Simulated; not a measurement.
The system is TiRu.

```
Ru Ti
1.0
     3.06700    0.00000    0.00000
     0.00000    3.06700    0.00000
     0.00000    0.00000    3.06700
Ru Ti
1 1
Direct
  0.00000 0.00000 0.00000
  0.50000 0.50000 0.50000
```

Base run:

```yaml
Program: an electronic-structure code
Functional: PBE
Potentials_or_basis: built-in PAW
Cutoff: "420 eV (not typed: the program's choice for these potentials)"
k_mesh: 7 × 7 × 7
Occupations: fermi-dirac, width 0.05 eV
Spin: spin-orbit coupling, no magnetisation
```

Its results: band gap on the k mesh none (metal or under the smearing width); pressure 3.6 GPa.

Task: The run is repeated on the same cell with these changes: functional from PBE to LDA. What comes out?

Result: Band gap on the k mesh none (metal or under the smearing width); pressure -9.7 GPa.

LDA binds more tightly than PBE, so the same cell stands under less pressure.

Caveats: the PAW data sets come from PBE, with cores solved anew for the run's functional, which leaves a small shift of forces and pressure (some runs).

Two timed runs behind this (inputs of 2 atoms) took 13 s of wall time each, on 2 threads of Intel Xeon at 2.5 GHz (Skylake/Cascade Lake). The hosts were shared, so the times are rough. The program was a development build.
